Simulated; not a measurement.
**Ir: properties at the relaxed cell**

The task, for Ir: compute bands, density of states and charges, compare with the cell as listed and measure the bulk modulus from energies at several volumes.

The COD entry's cell or inner coordinates are ideal or old and differ from later refinements, so a difference from it is no clean test against experiment.

Method: DFT PBEsol, scalar-relativistic, plane waves, PAW.

1 further run of the same task is left out (set aside as unsound or not needed).

**The experiment to reproduce.**

Iridium (fcc metal, Fm-3m): electronic spectra and dielectric response

Iridium is a face-centred cubic metal held together largely by a broad, partly filled 5d band that crosses the Fermi level, so its low-energy optical response joins free-carrier and interband parts. Reflectivity of a sputtered polycrystalline film on oxidised silicon at room temperature, analysed by Kramers–Kronig transformation and Drude–Lorentz fitting, gives a bound-charge dielectric constant at zero frequency of 48 ± 10 [3]. This excludes the Drude term and corresponds to the interband part of a calculated response. Because the crystal is cubic, the film gives the same optical information as a single crystal [3]. The interband absorption peaks include those at 1.0, 1.9, 3.1 and 4.2 eV; they are assigned to transitions from occupied to empty 5d bands with the help of a calculated density of states [3].

Valence-band photoemission on iridium powder places the d-band centre at −3.99 eV relative to the Fermi level [4]. The spectrum samples occupied states only, so a centre taken over the whole d band would lie higher.

The empty 5d states appear at the L₃ edge. The fitted white-line maximum of a powder at room temperature is at 11218.1 ± 0.1 eV [1], while the first derivative for a metal foil gives a threshold of 11215.8 eV [2]. The two mark different points of the edge and need not coincide.

For the metallic component of the 4f₇/₂ and 4f₅/₂ core levels, photoemission gives about 61.0 and 64.0 eV in an anodised Ir(Ni) film on glassy carbon [5], and 60.8 and 63.8 eV in a partly oxidised film grown by atomic layer deposition on NiO/Ni/ZrO₂/n-Si [6]. The spin-orbit splitting is 3.0 eV in both.

Sources

[1] "Spin-Orbit Coupling in Iridium-Based 5d Compounds Probed by X-ray Absorption Spectroscopy" (2012, arXiv:1205.6540)
[2] "Iridium Single Atoms to Nanoparticles: Nurturing the Local Synergy with Cobalt‐Oxide Supported Palladium Nanoparticles for Oxygen Reduction Reaction" (2024, doi:10.1002/advs.202404076)
[3] "Dielectric constants of Ir, Ru, Pt, and IrO2: Contributions from bound charges" (2006, arXiv:cond-mat/0607027)
[4] "Sub-10-nm-sized Au@AuxIr1−x metal-core/alloy-shell nanoparticles as highly durable catalysts for acidic water splitting" (2024, doi:10.1093/nsr/nwae056)
[5] "Oxygen Evolution Reaction at IrO2/Ir(Ni) Film Electrodes Prepared by Galvanic Replacement and Anodization: Effect of Precursor Ni Film Thickness" (2019, doi:10.3390/molecules24112095)
[6] "Atomically dispersed iridium catalysts on silicon photoanode for efficient photoelectrochemical water splitting" (2023, doi:10.1038/s41467-023-36335-0)

Compared below:

From “Phase stability and electronic structure of iridium metal at the megabar range”, 2019, pmc:6586894, for a powder of Ir: bulk modulus 339 ± 3 GPa.

The runs below are set against these values where they give the same quantity.

### Step 1. The structure to begin with

The structure is cubic, space group Fm-3m (No. 225). Conventional cell: a = 3.830 Å, b = 3.830 Å, c = 3.830 Å, α = 90.00°, β = 90.00°, γ = 90.00°. Around Ir (site symmetry m-3m) lie 12 Ir at 2.71 Å.

Coordinates:

```xyz
1
Lattice="0.0000 1.9151 1.9151 1.9151 0.0000 1.9151 1.9151 1.9151 0.0000" Properties=species:S:1:pos:R:3 pbc="T T T"
Ir    0.0000    0.0000    0.0000
```

It is the result of an earlier relaxation at this level (volume 14.05 Å³/atom; gap on the mesh: none (metal)).

### Step 2. Electronic structure at the relaxed geometry

input.yaml reads:

```yaml
crystal:
  lattice:
    - [0.0, 1.9151294299, 1.9151294299]
    - [1.9151294299, 0.0, 1.9151294299]
    - [1.9151294299, 1.9151294299, 0.0]
  atoms:
    - { symbol: Ir, position: [0.0, 0.0, 0.0] }
basis:
  ecutwfc: 420
kpoints:
  mp_grid: { grid: [18, 18, 18] }
  band_path:
    path:
      - [[0.0, 0.0, 0.0], [0.5, 0.0, 0.5], [0.625, 0.25, 0.625]]
      - [[0.375, 0.375, 0.75], [0.0, 0.0, 0.0], [0.5, 0.5, 0.5], [0.5, 0.25, 0.75], [0.5, 0.0, 0.5]]
    npoints: 14
hamiltonian:
  xc: pbesol
scf:
  occupations: { method: gaussian, width: 0.1 }
  n_extra_bands: 6
output:
  forces: true
  stress: true
  eigenvalues: true
  populations: true
  dos: { projected: true, de: 0.02, nscf_kmesh: { grid: [27, 27, 27] } }
  bader: true
  write_density: true
  write_potential: true
  elf: true
  volumetric_format: npy
```

On the command line:

```bash
$ dft run input.yaml --threads 1 --pin off --max-ram 2560MiB --backend cpu --events-out ev --progress --plain --runs-dir out
```

Log:

```text
Warning: RAYON_NUM_THREADS=1 ignored (pool sized by the plan → 1); use --threads N
scf.n_extra_bands = 6 over 9 filled bands (N_el = 17.0): the run solves 15 bands
Engine: dft, aarch64-unknown-linux-gnu
Pseudopotentials: kind: paw
Pseudopotential: Ir, paw, valence charge 17, recommended cutoff 420 eV (normal), Ir.paw
Functional definition: PBEsol
  exchange = pbesol_x
  correlation = pbesol_c
Crystal: 1 atoms, lattice volume = 14.048 Å³
Basis set: ecut = 420 eV, 283 PW (Γ), exchange–correlation on 40×40×40 points (8 copies of the dense FFT grid, shifted against one another)
Bands: 15, of which v1, the nominal top of the filled ones, is band 9 counted from 1 (8 counted from 0)
Symmetry: 48 space group operations
Space group: Fm-3m (ITA 225), of the structure as read, at distance tolerance 2.4e-5 Å
k-points: 195 of 5832
Non-local potential: Ir, projectors of the file, l = 0: 3, l = 1: 2, l = 2: 2, l = 3: 1
PAW form: soft (Blöchl's): semilocal exchange-correlation on the pseudo side does not see the compensation charge
PAW frozen core: Ir, regenerated for the run's functional, and the local potential with it (the file was generated under x = pbe(κ = 0.804, μ = 0.2195149727645171), c = pbe(β = 0.06672455060314922))
PAW one-centre angular grid: Ir, 590 points (default); XC on 64 Gauss nodes
Initial density: superposition of atomic densities (neutral atoms: chi_scale 0, normalization atom), corrected by the library's trained network
Initial wavefunctions: pseudopotential atomic-orbital guess
Functional: x = pbesol(κ = 0.804, μ = 0.12345679012345678), c = pbesol(β = 0.046)
SCF iter   1: F=—  HF=-11799.039015 eV  |F-HF|=—  |Δ(HF+E_count)|=         —  Δρ=5.35e-3  dr2=1.50e-3  ethr=1.77e-3  ⟨swp⟩=5.0  Hψ=15249  notcnv=0  defer=89
preconditioner: auto → none  [metal: Δε(μ)=0.019 eV  Ē_g=18.306 eV  σ=0.100 eV  W_gap=0.11  n_scr=0 (ndim 8)  ℏωp=29.7 eV  f_vac=0.000  D(μ)=0.99/eV (n_scr^D=14)]
SCF iter   2: F=—  HF=-11799.038326 eV  |F-HF|=—  |Δ(HF+E_count)|=   6.89e-4  Δρ=2.33e-3  dr2=1.26e-4  ethr=8.82e-6  ⟨swp⟩=2.4  Hψ=5855  notcnv=0  defer=102
SCF iter   3: F=—  HF=-11799.038453 eV  |F-HF|=—  |Δ(HF+E_count)|=   1.27e-4  Δρ=7.59e-4  dr2=1.18e-5  ethr=7.42e-7  ⟨swp⟩=1.1  Hψ=2733  notcnv=0  defer=102
SCF iter   4: F=—  HF=-11799.038466 eV  |F-HF|=—  |Δ(HF+E_count)|=   1.32e-5  Δρ=7.55e-5  dr2=5.04e-7  ethr=6.97e-8  ⟨swp⟩=2.4  Hψ=4339  notcnv=0  defer=102
iter 5 did not close the SCF: its close was put off for the readings that it lacked (scf_convergence_deferred on its scf_iter line)
SCF iter   5: F=-11799.038466 eV  HF=-11799.038466 eV  |F-HF|=1.51e-8  |Δ(HF+E_count)|=   9.28e-8  Δρ=1.39e-5  dr2=2.13e-8  ethr=2.96e-9  ⟨swp⟩=2.0  Hψ=3590  notcnv=0  defer=102
SCF iter   6: F=-11799.038466 eV  HF=-11799.038466 eV  |F-HF|=2.38e-10  |Δ(HF+E_count)|=   7.15e-9  Δρ=1.63e-6  dr2=3.23e-10  ethr=1.25e-10  ⟨swp⟩=7.9  Hψ=15274  notcnv=0
SCF 1 converged in 6 iterations: F = -11799.038466 eV  dr2 = 3.23e-10
NSCF: frozen V_eff on 86 k-points
NSCF: frozen V_eff on 560 k-points
SCF converged after 6 iterations
Free energy (F): -11799.038466 eV
Harris-Foulkes:  -11799.038466 eV  (|F-HF|=2.38e-10)
Internal energy: -11799.033491 eV  (E = F + TS)
E sigma→0 (E₀):  -11799.035978 eV
Entropy (-TS):   -0.004975 eV (-4.975 meV/atom)
Fermi energy:    25.919946 eV
--- Per-component energies (eV) ---
  E_band       = -82.142261
  E_kinetic    = 623.502398
  E_local      = -1058.034265  (includes V_loc(G=0)·N_el)
  E_nonlocal   = 75.806792
  E_hartree    = 405.512723
  E_xc         = -266.683591
  E_vxc        = -299.939971  (∫ρ·V_xc dr)
  E_paw        = -9088.723670  (= ΣΔE_a)
  E_vpaw       = -234.502031  (= ΣTr[D̂ρ^β])
  E_aug_tail   = 0.000051  (compensation charges beyond the density's cutoff)
  E_ewald      = -2490.679215
  E_core_change = 0.265285  (= ΣΔE_core)
  E_smearing   = -0.004975  (= −TS)
  E_closure    = 0.000000  (closes the sum)
  Σ components = -11799.038466   (vs F -11799.038466, Δ=0.00e0)
--- Forces (eV/Å), atoms counted from 1 ---
  atom   1  Ir    -0.00000000     0.00000000     0.00000000
  max |Σ_I F_I| component: 8.63e-32 eV/Å
--- Stress (GPa, compression-positive) ---
       -0.000545       0.000000       0.000000
        0.000000      -0.000545       0.000000
       -0.000000       0.000000      -0.000545
  P = ⅓ Tr σ = -0.0005 GPa (-0.005 kbar)
--- Band table (eV; the first three rows and the last of 195) ---
  k-point 0: bands = ["-67.0353", "-23.4768", "-23.4768", "-23.4768", "14.6251", "21.9357", "21.9357", "21.9357", "24.6838", "24.6838", "39.4277", "44.9679", "44.9679", "44.9679", "50.4580"]
  k-point 1: bands = ["-67.0332", "-23.5024", "-23.4803", "-23.4803", "14.7647", "21.8595", "21.9962", "21.9962", "24.6431", "24.6431", "39.6713", "44.3150", "45.2011", "45.2011", "51.2632"]
  k-point 2: bands = ["-67.0273", "-23.5755", "-23.4903", "-23.4903", "15.1688", "21.6643", "22.1550", "22.1550", "24.5539", "24.5539", "40.3408", "42.9852", "45.8816", "45.8816", "52.7333"]
  k-point 194: bands = ["-66.9444", "-24.0542", "-23.9734", "-23.7859", "19.4500", "20.4211", "21.4904", "24.1513", "27.4019", "34.0725", "34.2484", "35.5292", "39.2273", "50.3854", "51.0553"]
--- Löwdin populations: 1 site ---
  site symbol       q [e]
     0     Ir     16.7998
  spilling = 0.011777 (of n_electrons = 17.000000)
--- Bader charges: 1 site ---
  site symbol  charge [e]  shift [e]
     0     Ir      0.0000     0.0000
  estimated error of the sums over rays = 6.2e-7 e
```

It took 9.8 s on 1 thread of Arm Neoverse V2, shared host; peak memory 0.32 GiB.

Site by site:

```csv
atom,Löwdin electrons,Bader charge (e),Bader volume (Å³)
Ir1,16.80,+0.00,14.1
```

The Löwdin counts miss 0.20 of the 17 electrons, which the atomic orbitals do not span, so they are no charges.

From bands.tsv, the levels nearest the Fermi level at the path's corners, in eV from the Fermi level:

```
point  band 5  band 6  band 7  band 8  band 9  band 10  band 11
    Γ  -11.29   -3.98   -3.98   -3.98   -1.24    -1.24    13.51
    X   -8.06   -7.49    0.87    1.48    1.48     1.59    10.55
    U   -7.09   -6.11   -2.98   -0.93    0.58     6.20     7.71
    K   -7.09   -6.11   -2.98   -0.93    0.58     6.20     7.71
    Γ  -11.29   -3.98   -3.98   -3.98   -1.24    -1.24    13.51
    L   -8.25   -4.09   -4.09   -0.88    0.89     0.89     7.29
    W   -6.39   -4.99   -4.99   -1.88    1.48     8.12     9.01
    X   -8.06   -7.49    0.87    1.48    1.48     1.59    10.55
```

States per cell in windows of 1 eV, from dos.tsv and pdos.tsv (zero at the Fermi level):

```
from  to  total  Ir 6s  Ir 5d
  -8  -7   0.92   0.25   0.66
  -7  -6   1.09   0.11   0.97
  -6  -5   0.98   0.03   0.93
  -5  -4   1.25   0.07   1.15
  -4  -3   1.51   0.08   1.37
  -3  -2   0.96   0.04   0.86
  -2  -1   1.07   0.04   0.99
  -1   0   0.85   0.03   0.80
   0   1   1.24   0.03   1.19
   1   2   0.54   0.05   0.46
   2   3   0.27   0.08   0.14
   3   4   0.27   0.10   0.10
   4   5   0.26   0.10   0.06
   5   6   0.22   0.09   0.03
```

Below -8 eV lie 8 or so more states.

The maps below are laid out on this run's own conventional cell (a, b, c = 3.830, 3.830, 3.830 Å).

Density in a lattice plane of the grid's cell (edges 3.83 and 3.83 Å, at 0.000 of the third edge), which holds Ir.

Ten even steps from '0' (0.18 e/Å³) to '9' (9.02 e/Å³):
```
998642000000000000024689
886421000000000000012468
554210000000000000001245
221100000000000000000112
000000000000000000000000
000000000112221100000000
000000001245554210000000
000000012468886421000000
000000024689998642000000
000000024799999742000000
000000024689998642000000
000000012468886421000000
000000001245554210000000
000000000112221100000000
000000000000000000000000
221100000000000000000112
554210000000000000001245
886421000000000000012468
998642000000000000024689
999742000000000000024799
```
Columns run along the first of these edges and rows up along the second, over one cell in 24 and 20 even steps from the bottom left corner. Atoms in the plane (fractional): Ir at (0.00, 0.00), Ir at (0.50, 0.50).

ELF in the same plane.

Ten even steps from ' ' (0.15) to '@' (0.70):
```
++**%%@@%%**--::....          ....::--**%%@@%%**
@@@@@@%%##==::::::....      ....::::::==##%%@@@@
@@@@%%**==--::::::::..........::::::::--==**%%@@
####++==--::------::::::::::::::------::--==++##
==----::::------::::----==----::::------::::----
::::::::------::--==++######++==--::------::::::
......::::::::--==**%%@@@@@@%%**==--::::::::....
    ....::::::==##%%@@@@@@@@@@%%##==::::::....  
      ....::--**%%@@%%**++**%%@@%%**--::....    
      ....::==##@@@@##==::==##@@@@##==::....    
      ....::--**%%@@%%**++**%%@@%%**--::....    
    ....::::::==##%%@@@@@@@@@@%%##==::::::....  
......::::::::--==**%%@@@@@@%%**==--::::::::....
::::::::------::--==++######++==--::------::::::
==----::::------::::----==----::::------::::----
####++==--::------::::::::::::::------::--==++##
@@@@%%**==--::::::::..........::::::::--==**%%@@
@@@@@@%%##==::::::....      ....::::::==##%%@@@@
++**%%@@%%**--::....          ....::--**%%@@%%**
::==##@@@@##==::....          ....::==##@@@@##==
```
Columns run along the first of these edges and rows up along the second, over one cell in 24 and 20 even steps from the bottom left corner. Atoms in the plane (fractional): Ir at (0.00, 0.00), Ir at (0.50, 0.50).

Both are smooth fields of the valence electrons: close to the nuclei they are not physical.

### Step 3. The cell as listed, for comparison

input.yaml reads:

```yaml
crystal:
  lattice:
    - [0.0, 1.9156, 1.9156]
    - [1.9156, 0.0, 1.9156]
    - [1.9156, 1.9156, 0.0]
  atoms:
    - { symbol: Ir, position: [0.0, 0.0, 0.0] }
basis:
  ecutwfc: 420
kpoints:
  mp_grid: { grid: [18, 18, 18] }
hamiltonian:
  xc: pbesol
scf:
  occupations: { method: gaussian, width: 0.1 }
output:
  forces: true
  stress: true
  eigenvalues: true
  populations: true
```

On the command line:

```bash
$ dft run input.yaml --threads 1 --pin off --max-ram 2560MiB --backend cpu --events-out ev --progress --plain --runs-dir out
```

Log, shortened:

```text
[...]
SCF converged after 6 iterations
Free energy (F): -11799.038456 eV
[...]
E sigma→0 (E₀):  -11799.035966 eV
Entropy (-TS):   -0.004982 eV (-4.982 meV/atom)
Fermi energy:    25.895837 eV
[...]
--- Forces (eV/Å), atoms counted from 1 ---
  atom   1  Ir     0.00000000    -0.00000000     0.00000000
[...]
--- Stress (GPa, compression-positive) ---
       -0.285049       0.000000       0.000000
        0.000000      -0.285049       0.000000
       -0.000000      -0.000000      -0.285049
  P = ⅓ Tr σ = -0.2850 GPa (-2.850 kbar)
--- Band table (eV; the first three rows and the last of 195) ---
  k-point 0: bands = ["-67.0571", "-23.4994", "-23.4994", "-23.4994", "14.6089", "21.9161", "21.9161", "21.9161", "24.6610", "24.6610", "39.4059", "44.9420", "44.9420"]
[...]
--- Löwdin populations: 1 site ---
  site symbol       q [e]
     0     Ir     16.7998
  spilling = 0.011778 (of n_electrons = 17.000000)
```

Wall time 2.5 s (1 thread of Arm Neoverse V2, shared host); peak memory 0.29 GiB.

By site:

```csv
atom,Löwdin electrons
Ir1,16.80
```

The Löwdin counts miss 0.20 of the 17 electrons, which the atomic orbitals do not span, so they are no charges.

### Step 4. The cell scaled to 0.97 of its volume

input.yaml, as its differences from that of step 3:

```diff
@@ -2,5 +2,5 @@
   lattice:
-    - [0.0, 1.9156, 1.9156]
-    - [1.9156, 0.0, 1.9156]
-    - [1.9156, 1.9156, 0.0]
+    - [0.0, 1.8957833655, 1.8957833655]
+    - [1.8957833655, 0.0, 1.8957833655]
+    - [1.8957833655, 1.8957833655, 0.0]
   atoms:
@@ -19,2 +19 @@
   eigenvalues: true
-  populations: true
```

On the command line:

```bash
$ dft run input.yaml --threads 1 --pin off --max-ram 2560MiB --backend cpu --events-out ev --progress --plain --runs-dir out
```

Log, shortened:

```text
Warning: RAYON_NUM_THREADS=1 ignored (pool sized by the plan → 1); use --threads N
[...]
[... 3 set-up lines as earlier in the session ...]
[...]
Crystal: 1 atoms, lattice volume = 13.627 Å³
Basis set: ecut = 420 eV, 283 PW (Γ), exchange–correlation on 36×36×36 points (8 copies of the dense FFT grid, shifted against one another)
Bands: 13, of which v1, the nominal top of the filled ones, is band 9 counted from 1 (8 counted from 0)
[... 2 set-up lines as earlier in the session ...]
k-points: 195 of 5832
[...]
SCF iter   1: F=—  HF=-11799.022424 eV  |F-HF|=—  |Δ(HF+E_count)|=         —  Δρ=5.61e-3  dr2=1.55e-3  ethr=1.77e-3  ⟨swp⟩=5.0  Hψ=12742  notcnv=0
[...]
SCF iter   6: F=-11799.022237 eV  HF=-11799.022237 eV  |F-HF|=4.73e-11  |Δ(HF+E_count)|=   1.27e-9  Δρ=8.45e-7  dr2=7.23e-11  ethr=2.19e-11  ⟨swp⟩=3.0  Hψ=8290  notcnv=0
[...]
SCF converged after 6 iterations
Free energy (F): -11799.022237 eV
[...]
E sigma→0 (E₀):  -11799.019889 eV
Entropy (-TS):   -0.004695 eV (-4.695 meV/atom)
Fermi energy:    26.931953 eV
[...]
--- Forces (eV/Å), atoms counted from 1 ---
  atom   1  Ir     0.00000000     0.00000000     0.00000000
[...]
--- Stress (GPa, compression-positive) ---
       12.720812       0.000000      -0.000000
       -0.000000      12.720812      -0.000000
        0.000000      -0.000000      12.720812
  P = ⅓ Tr σ = 12.7208 GPa (127.208 kbar)
--- Band table (eV; the first three rows and the last of 195) ---
  k-point 0: bands = ["-66.1181", "-22.5277", "-22.5277", "-22.5277", "15.3055", "22.7570", "22.7570", "22.7570", "25.6395", "25.6395", "40.3376", "46.0502", "46.0502"]
[...]
```

It took 1.9 s on 1 thread of Arm Neoverse V2, shared host; peak memory 0.29 GiB.

### Step 5. The cell scaled to 1.03 of its volume

input.yaml, as its differences from that of step 4:

```diff
@@ -2,5 +2,5 @@
   lattice:
-    - [0.0, 1.8957833655, 1.8957833655]
-    - [1.8957833655, 0.0, 1.8957833655]
-    - [1.8957833655, 1.8957833655, 0.0]
+    - [0.0, 1.9340923407, 1.9340923407]
+    - [1.9340923407, 0.0, 1.9340923407]
+    - [1.9340923407, 1.9340923407, 0.0]
   atoms:
```

On the command line:

```bash
$ dft run input.yaml --threads 1 --pin off --max-ram 2560MiB --backend cpu --events-out ev --progress --plain --runs-dir out
```

Log, shortened:

```text
[...]
SCF converged after 6 iterations
Free energy (F): -11799.024084 eV
[...]
E sigma→0 (E₀):  -11799.021452 eV
Entropy (-TS):   -0.005264 eV (-5.264 meV/atom)
Fermi energy:    24.965567 eV
[...]
--- Forces (eV/Å), atoms counted from 1 ---
  atom   1  Ir     0.00000000     0.00000000     0.00000000
[...]
--- Stress (GPa, compression-positive) ---
      -10.613916       0.000000       0.000000
       -0.000000     -10.613916       0.000000
        0.000000      -0.000000     -10.613916
  P = ⅓ Tr σ = -10.6139 GPa (-106.139 kbar)
--- Band table (eV; the first three rows and the last of 195) ---
  k-point 0: bands = ["-67.9010", "-24.3706", "-24.3706", "-24.3706", "13.9875", "21.1590", "21.1590", "21.1590", "23.7821", "23.7821", "38.5631", "43.9383", "43.9383"]
[...]
```

Run time: 1.9 s. Hardware: 1 thread of Arm Neoverse V2, shared host; peak memory 0.29 GiB.

### Step 6. Volume × 0.94

input.yaml, as its differences from that of step 5:

```diff
@@ -2,5 +2,5 @@
   lattice:
-    - [0.0, 1.9340923407, 1.9340923407]
-    - [1.9340923407, 0.0, 1.9340923407]
-    - [1.9340923407, 1.9340923407, 0.0]
+    - [0.0, 1.876034186, 1.876034186]
+    - [1.876034186, 0.0, 1.876034186]
+    - [1.876034186, 1.876034186, 0.0]
   atoms:
```

On the command line:

```bash
$ dft run input.yaml --threads 1 --pin off --max-ram 2560MiB --backend cpu --events-out ev --progress --plain --runs-dir out
```

Log, shortened:

```text
Warning: RAYON_NUM_THREADS=1 ignored (pool sized by the plan → 1); use --threads N
[...]
[... 3 set-up lines as earlier in the session ...]
[...]
Crystal: 1 atoms, lattice volume = 13.205 Å³
Basis set: ecut = 420 eV, 259 PW (Γ), exchange–correlation on 36×36×36 points (8 copies of the dense FFT grid, shifted against one another)
Bands: 13, of which v1, the nominal top of the filled ones, is band 9 counted from 1 (8 counted from 0)
[... 2 set-up lines as earlier in the session ...]
k-points: 195 of 5832
[...]
SCF iter   1: F=—  HF=-11798.969691 eV  |F-HF|=—  |Δ(HF+E_count)|=         —  Δρ=5.84e-3  dr2=1.42e-3  ethr=1.77e-3  ⟨swp⟩=5.0  Hψ=12675  notcnv=0
[...]
SCF iter   6: F=-11798.969338 eV  HF=-11798.969338 eV  |F-HF|=9.09e-12  |Δ(HF+E_count)|=   1.01e-9  Δρ=6.20e-7  dr2=2.19e-11  ethr=1.73e-11  ⟨swp⟩=3.1  Hψ=8406  notcnv=0
[...]
SCF converged after 6 iterations
Free energy (F): -11798.969338 eV
[...]
E sigma→0 (E₀):  -11798.967126 eV
Entropy (-TS):   -0.004425 eV (-4.425 meV/atom)
Fermi energy:    28.006683 eV
[...]
--- Forces (eV/Å), atoms counted from 1 ---
  atom   1  Ir    -0.00000000     0.00000000    -0.00000000
[...]
--- Stress (GPa, compression-positive) ---
       27.950753      -0.000000      -0.000000
       -0.000000      27.950753      -0.000000
        0.000000      -0.000000      27.950753
  P = ⅓ Tr σ = 27.9508 GPa (279.508 kbar)
--- Band table (eV; the first three rows and the last of 195) ---
  k-point 0: bands = ["-65.1454", "-21.5182", "-21.5182", "-21.5182", "16.0333", "23.6267", "23.6267", "23.6267", "26.6539", "26.6539", "41.2967", "47.1899", "47.1899"]
[...]
```

It took 1.8 s on 1 thread of Arm Neoverse V2, shared host; peak memory 0.28 GiB.

[end of part 1 of 2]
